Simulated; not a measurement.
## CaZn$_{2}$Sb$_{2}$: how the free axis answers a strain

CaZn$_{2}$Sb$_{2}$, P-3m1, a = 4.411 Å, c = 7.343 Å. The structure is a COD entry; whether it is the stable form wasn't checked. The program: PBEsol, PAW, 420 eV, Γ-centred 12×12×6 mesh on 5 atoms, Gaussian smearing 0.10 eV; no spin polarisation. Series: biaxial strain in the a-b plane, c and atoms relaxed; x is the strain in per cent. y is the change of c in per cent of 7.343 Å.

```tsv
x (%)	y (%)
-3.0	2.12
-2.0	?
-1.0	0.72
0.0	0.00
1.0	-0.76
2.0	-1.47
3.0	-2.21
```

**Question.** Fit y = c1 x + c2 x² to the other rows, say what c1 measures, and predict the missing y.

**Answer.** Least squares on the rows shown. y = −0.7237 x − 0.005226 x². With no stress along c, c1 = −2C13/C33 = -0.724. At x = -2.0 the fit asked for gives 1.43 %. The run gave 1.42 %, so the fit is 0.01 % too high, within the rms miss on the fitted rows (0.01 %).

Run times: 7 of the runs behind this (inputs of 5 atoms) took 30 s to 1.8 min of wall time each (median 88 s), on one thread of Arm Neoverse V1 or virtual AMD Turin (Zen 5). The hosts were shared, and the program was a development build.
